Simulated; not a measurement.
Space group P-3m1 (No. 164). a = 5.897 Å, b = 5.897 Å, c = 7.841 Å, α = 90.00°, β = 90.00°, γ = 120.00°
```json
{"atom": "Rb", "site": "1a", "symmetry": "-3m.", "x": "0.0000", "y": "0.0000", "z": "0.0000"}
{"atom": "Sc", "site": "1b", "symmetry": "-3m.", "x": "0.0000", "y": "0.0000", "z": "0.5000"}
{"atom": "W", "site": "2d", "symmetry": "3m.", "x": "0.3333", "y": "0.6667", "z": "0.2685"}
{"atom": "O", "site": "6i", "symmetry": ".m.", "x": "0.1655", "y": "0.8345", "z": "0.3404"}
{"atom": "O", "site": "2d", "symmetry": "3m.", "x": "0.3333", "y": "0.6667", "z": "0.0450"}
```

Equation of state of this RbScW2O8 structure (not necessarily the ground state), with shape and atoms relaxed at each volume where symmetry leaves them free. The calculation used DFT PBE+U, scalar-relativistic, plane waves, PAW.

Plane waves to 420 eV, a k mesh through Γ of 6×6×4 on the computed 12-atom cell and Gaussian smearing (0.02 eV); U_eff W 6.20 eV on the d shells (Löwdin-orthogonalised atomic orbitals); no spin polarisation.

```tsv
V (Å³/atom)	E − E(largest V) (meV/atom)	P (GPa)	gap on mesh (eV)
17.314	17.85	4.24	4.24
17.904	5.31	2.71	4.22
18.494	-2.27	1.54	4.20
19.085	-6.09	0.67	4.19
19.675	-7.20	0.00	4.18
20.265	-6.35	-0.44	4.18
20.855	-4.18	-0.74	4.18
21.642	0.00	-0.98	4.19
```

Question: Fit a third-order Birch–Murnaghan equation to E(V).

Answer: V0 = 19.68 Å³/atom, B0 = 17 GPa, B0' = 10.9. B0' is unusual or poorly fixed by this range.

Spin-orbit coupling is left out, which matters for the bands of heavy elements.

Cost: 8 runs of about 8.2 core-minutes in all, on AMD EPYC 9R45 (Zen 5) (shared hosts).